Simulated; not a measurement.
La4Sb3: a ladder of calculations

Cell of run 1: a Materials Project structure (computed, not necessarily an observed phase).

Space group I-43d (No. 220); a = 9.7205 Å.

```
site  Wyckoff  site symmetry       x       y       z
  La      16c            .3.  0.9296  0.4296  0.0704
  Sb      12a           -4..  0.0000  0.7500  0.1250
```

One atom of each set is listed; the run and its k-mesh use a cell of 14 atoms with edges of 8.42, 8.42, 8.42 Å.

All runs are DFT with the program (plane waves and PAW, scalar-relativistic unless spin–orbit coupling is named, Γ-centred meshes, Fermi–Dirac smearing where given) in this cell.

Run 1: PBE, atoms as given; 420 eV, 5×5×5 k-points, smearing 0.05 eV.
Run 2: r2SCAN, atoms as given; 500 eV, 5×5×5 k-points, smearing 0.05 eV.
Run 3: PBE, atoms as given; 550 eV, 5×5×5 k-points, smearing 0.05 eV.

**Question.** What does each run give, and what moves the gradients most?

**Answer.** 

```csv
run,La V_zz (η),Sb V_zz (η)
1,-4.78 (0.00),7.52 (0.00)
2,-5.06 (0.00),6.94 (0.00)
3,-4.78 (0.00),7.52 (0.00)
```

V_zz in 10²¹ V/m². Against run 1, the gradient tensors on these sites move by at most 0.58 in run 2 (Sb), 0.01 in run 3. Taken one at a time, the functional (r2SCAN with its higher cutoff) moves the tensors on these sites by up to 0.58 (largest principal value of the change, on Sb), the cutoff by 0.01.

Without spin–orbit coupling (the program notes it for La and Sb) the gradients can shift by some per cent, and by up to a factor of two, as the program warns. With these PAW files V_zz is typically within 2 to 3 % of all-electron values, but misses above 10 % occur on Sb. In runs 1, 2, 3 there is no gap above 0.1 eV, so the gradients can move by 10 % or more with the k-mesh.

Timing: 3 timed runs behind this (inputs of 14 atoms) needed 1.7 to 3.9 min of wall time each, on one thread of Arm Neoverse V2. Launch command: `dft run input.yaml --threads 1 --pin off --max-ram 2560MiB --backend cpu --events-out ev --progress --plain --runs-dir out`. The hosts were shared, and the program was a development build.
